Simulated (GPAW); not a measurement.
The system is Hf.

```xyz
3
Lattice="4.9623 0.0000 0.0000 -2.4812 4.2975 0.0000 0.0000 0.0000 3.0862" Properties=species:S:1:pos:R:3 pbc="T T T"
Hf    0.0000    0.0000    0.0000
Hf    0.0000    2.8650    1.5431
Hf    2.4812    1.4325    1.5431
```

This isn't the form of Hf at room conditions, which is hcp.

```yaml
Program: GPAW 26.7.0
Task: relaxation of cell and atoms
Functional: PBEsol
Potentials_or_basis: PAW data sets generated in the run's folder for this functional
Cutoff: 600 eV
Basis: pw
k_mesh: 5 × 5 × 6
Occupations: fermi-dirac, width 0.05 eV
Spin: no spin polarisation
```

At the start: pressure -2.4 GPa; volume 21.94 Å³/atom.

Task: How do energy, volume and symmetry change on relaxing?

Result: Over 3 steps the energy falls by 3.7 meV/atom and the volume is 21.46 Å³/atom (-2.2 %); space group P6/mmm (No. 191, to 0.05 Å).

The path:
```
step  energy change (eV)  largest force (eV/Å)  pressure (GPa)  volume (Å³)
   1              0.0000                0.0000           -2.41        65.82
   2             -0.0042                0.0000           -1.90        65.51
   3             -0.0111                0.0000            0.03        64.38
```

Final structure:
```cif
data_structure
_symmetry_space_group_name_H-M 'P 1'
_symmetry_Int_Tables_number 1
_cell_length_a 4.9253
_cell_length_b 4.9253
_cell_length_c 3.0646
_cell_angle_alpha 90.000
_cell_angle_beta 90.000
_cell_angle_gamma 120.000
_cell_volume 64.38
loop_
_atom_site_label
_atom_site_type_symbol
_atom_site_fract_x
_atom_site_fract_y
_atom_site_fract_z
_atom_site_occupancy
Hf1 Hf 0.00000 0.00000 0.00000 1
Hf2 Hf 0.33333 0.66667 0.50000 1
Hf3 Hf 0.66667 0.33333 0.50000 1
```

Caveat: the real-space grid changes only in steps as the cell moves.

Run time: the PBEsol cell relaxation behind this (3 atoms in its input) took 93 s (wall time) on one thread of Arm Neoverse V1. The host was shared with other jobs, which can slow a run.
